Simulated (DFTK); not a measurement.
The system is SiRu.

```
CELL_PARAMETERS angstrom
2.91612 0.00000 0.00000
0.00000 2.91612 0.00000
0.00000 0.00000 2.91612
ATOMIC_POSITIONS crystal
Ru 0.00000 0.00000 0.00000
Si 0.50000 0.50000 0.50000
```

The cell comes from a database or a generator and needn't be the stable form of this composition.

Program: DFTK 0.8.2. Alike in all runs: task band structure; potentials or basis SG15 1.2 (PBE); no spin polarisation; cell as given; k mesh 9 × 9 × 9; cutoff (eV) 1225; smearing fermi-dirac 0.05 eV.

Problem. Order these runs on this cell by their pressure, lowest first.
A. level SCAN
B. level PBEsol
C. level TASK
D. level TPSS
E. level LDA

Solution. A (-4.6 GPa), E (-3.0 GPa), B (0.0 GPa), C (1.8 GPa), D (3.3 GPa).

Caveats: the potentials were made for another functional, which shifts forces and pressure; the program warned that the kinetic-energy density falls under its von Weizsäcker bound, which can give unphysical results (some runs).

Runs at the PBE level aren't shown here.

Time and hardware: 5 timed runs behind this (inputs of 2 atoms) needed 71 s to 7 min of wall time each (median 2.8 min), on one thread of Intel Xeon 6975P-C (Granite Rapids). The hosts were shared, so the times are rough.
